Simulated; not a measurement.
Predict the output of the script below (unnamed code's Python interface).

`run_eos.py`:
```python
import dft as az
from ase.eos import EquationOfState
from ase.units import GPa
import numpy as np

vectors0 = np.array([
    [1.605038, 0.0, 0.0],
    [0.0, 3.161687, 0.0],
    [0.0, 0.0, 1.69326],
])
sites = [
    ('Ga', [0.0, 0.5, 0.649387]),
    ('As', [0.0, 0.0, 0.000613]),
]


def on_lattice(cell):
    crystal = az.Crystal(lattice=az.Lattice.of(cell))
    for symbol, position in sites:
        crystal = crystal.atom(symbol, position)
    return crystal

volumes, energies, pressures = [], [], []
for scale in np.linspace(0.94, 1.06, 7):
    cell = vectors0 * scale ** (1 / 3)
    model = (
        on_lattice(cell).calculation()
        .functional(az.Functional.PBESOL)
        .basis(16 * az.Ha)
        .occupations('Gaussian')
        .scf(max_iterations=85)
        .kpoints(12, 6, 12)
        .stress()
    )
    rep = model.run(threads=1).report
    volumes.append(abs(np.linalg.det(cell)) / len(sites))
    energies.append(rep['free_energy_ev'] / len(sites))
    pressures.append(np.trace(rep['stress_gpa']) / 3)
    print(f'V = {volumes[-1]:8.4f} A^3/atom  F = {energies[-1]:.5f} eV/atom  P = {pressures[-1]:8.3f} GPa')

eos = EquationOfState(volumes, energies, eos='vinet')
v0, e0, bulk = eos.fit()
print(f'V0 = {v0:.4f} A^3/atom, E0 = {e0:.5f} eV/atom, B = {bulk / GPa:.1f} GPa')
eos.plot('eos.png')
```

```console
$ python run_eos.py
V =   4.0386 A^3/atom  F = -4237.84161 eV/atom  P = 3514.577 GPa
V =   4.1245 A^3/atom  F = -4239.67163 eV/atom  P = 3312.427 GPa
V =   4.2104 A^3/atom  F = -4241.39718 eV/atom  P = 3124.689 GPa
V =   4.2963 A^3/atom  F = -4243.02564 eV/atom  P = 2950.396 GPa
V =   4.3823 A^3/atom  F = -4244.56399 eV/atom  P = 2788.337 GPa
V =   4.4682 A^3/atom  F = -4246.01848 eV/atom  P = 2637.539 GPa
V =   4.5541 A^3/atom  F = -4247.39492 eV/atom  P = 2497.042 GPa
UserWarning: The minimum volume of your fit is not in your volumes.  You may not have a minimum in your dataset!
V0 = 6.5482 A^3/atom, E0 = -4261.02703 eV/atom, B = 5736.7 GPa
```
(Warnings from the package without file and line.)

Caveats:
- The input holds a mistake (the cell is far too small), so what it prints is no property of GaAs.
- Shape and fractional positions are held along the curve, so the bulk modulus is an upper value where they are free to relax, by a factor of two or more in layered or hydrogen-bonded cells.
- For a metal this k-point mesh is coarse: on a finer one energies can move by several to tens of meV an atom and pressures by half a GPa or more, differences at one mesh by less.
- Pressure is positive in compression.
- This cell is a computed structure, which may not be the phase found in nature.
- The whole script took 82 s on 1 thread of Arm Neoverse V1, with other jobs on the host, peak memory 0.41 GiB.
